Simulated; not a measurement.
**Al3GaN4 and its substituted relatives**

All numbers below come from DFT r2SCAN, scalar-relativistic, plane waves, PAW. Run with 500 eV cutoff, 6×6×6 k-mesh, Gaussian smearing of 0.02 eV, no spin polarisation.

The relaxed crystal:

```
Al Ga N
1.0
     4.40124    0.00000    0.00000
     0.00000    4.40124    0.00000
     0.00000    0.00000    4.40124
Al Ga N
3 1 4
Direct
  0.50000 0.50000 0.00000
  0.50000 0.00000 0.50000
  0.00000 0.50000 0.50000
  0.00000 0.00000 0.00000
  0.74446 0.74446 0.25554
  0.74446 0.25554 0.74446
  0.25554 0.74446 0.74446
  0.25554 0.25554 0.25554
```

Each substitution replaces an element on all its sites; cell and atoms are then relaxed within the symmetry of the start. The crystals needn't be the stable forms of their compositions. Lengths are those of the primitive cell. Mesh and smearing follow each crystal's size and gap, and all runs are without spin polarisation.

Problem. Give the relaxed structure after Ga→In, N→P.

Solution.
```
Al In P
1.0
     5.58054    0.00000    0.00000
     0.00000    5.58054    0.00000
     0.00000    0.00000    5.58054
Al In P
3 1 4
Cartesian
  2.7903 2.7903 0.0000
  2.7903 0.0000 2.7903
  0.0000 2.7903 2.7903
  0.0000 0.0000 0.0000
  4.1236 4.1236 1.4569
  4.1236 1.4569 4.1236
  1.4569 4.1236 4.1236
  1.4569 1.4569 1.4569
```
The structure is cubic, space group P-43m (No. 215). Conventional cell: a = 5.581 Å, b = 5.581 Å, c = 5.581 Å, α = 90.00°, β = 90.00°, γ = 90.00°. Al (site symmetry -42m) is surrounded by 4 P at 2.38 Å. In (site symmetry -43m) is surrounded by 4 P at 2.52 Å. P (site symmetry 3m) has 3 Al at 2.38 Å and 1 In at 2.52 Å as nearest neighbours.

Problem. Give the relaxed structure after Ga→In, N→As.

Solution.
```
Al In As
1.0
     5.78071    0.00000    0.00000
     0.00000    5.78071    0.00000
     0.00000    0.00000    5.78071
Al In As
3 1 4
Direct
  0.50000 0.50000 0.00000
  0.50000 0.00000 0.50000
  0.00000 0.50000 0.50000
  0.00000 0.00000 0.00000
  0.73937 0.73937 0.26063
  0.73937 0.26063 0.73937
  0.26063 0.73937 0.73937
  0.26063 0.26063 0.26063
```
Symmetry: P-43m, No. 215, cubic system. Conventional cell: a = 5.781 Å, b = 5.781 Å, c = 5.781 Å, α = 90.00°, β = 90.00°, γ = 90.00°. Around Al (site symmetry -42m) lie 4 As at 2.47 Å. Around In (site symmetry -43m) lie 4 As at 2.61 Å. As (site symmetry 3m) is surrounded by 3 Al at 2.47 Å and 1 In at 2.61 Å.

Run times: 6 of the runs behind this (inputs of 8 atoms) needed 21 to 62 s of wall time each (median 36 s), on 2 threads of various Arm Neoverse and Intel Xeon processors. Launch command: `dft run input.yaml --threads 2 --pin off --max-ram 5120MiB --backend cpu --events-out ev --progress --plain --runs-dir out`. The hosts were shared, and the program was a development build.
